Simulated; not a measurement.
Start of a relaxation, Si put at a top Ga site (GaP, F-43m (No. 216), (1 1 1) face):

```
CELL_PARAMETERS angstrom
3.85409 0.00000 0.00000
-1.92704 3.33774 0.00000
0.00000 0.00000 26.08041
ATOMIC_POSITIONS crystal
P 0.00000 0.00000 0.32592
Ga 0.33333 0.66667 0.35608
P 0.33333 0.66667 0.44657
Ga 0.66667 0.33333 0.47379
P 0.66667 0.33333 0.56966
Ga 0.00000 0.00000 0.59409
Si 0.00000 0.00000 0.68381
```

Computed with an electronic-structure code, DFT r2SCAN, scalar-relativistic, plane waves, PAW. Settings: cutoff 500 eV, Γ-centred mesh 9×9×1 on the computed 7-atom cell, Gaussian smearing of 0.05 eV; collinear spin from starting moments 0 0 0 0 0 0 2 μB. A dipole correction removes the field between periodic images along c.

Atoms 1, 2, 3 (counted from 1) are held. The cell is fixed. Force threshold 0.03 eV/Å.

```csv
step,E − E_final (eV),largest force (eV/Å)
1,0.180,1.391
2,0.016,0.452
3,0.002,0.222
4,0.000,0.012
5,0.000,0.012
```

(1) What is the final structure?

The end is the local minimum or symmetric point that this start leads to. The slab is only 7.1 Å thick, so the energy isn't converged with thickness.

The state reached may not be the lowest one.

Answers

(1)
```yaml
crystal:
  lattice:
    - [3.85409, 0.00000, 0.00000]
    - [-1.92704, 3.33774, 0.00000]
    - [0.00000, 0.00000, 26.08041]
  atoms:
    - { symbol: P, position: [0.00000, 0.00000, 0.32592] }
    - { symbol: Ga, position: [0.33333, 0.66667, 0.35608] }
    - { symbol: P, position: [0.33333, 0.66667, 0.44657] }
    - { symbol: Ga, position: [0.66667, 0.33333, 0.47655] }
    - { symbol: P, position: [0.66667, 0.33333, 0.56699] }
    - { symbol: Ga, position: [0.00000, 0.00000, 0.59835] }
    - { symbol: Si, position: [0.00000, 0.00000, 0.69213] }
```

Cost: 1 run of about 9.7 core-minutes, on Arm Neoverse V1 (shared hosts).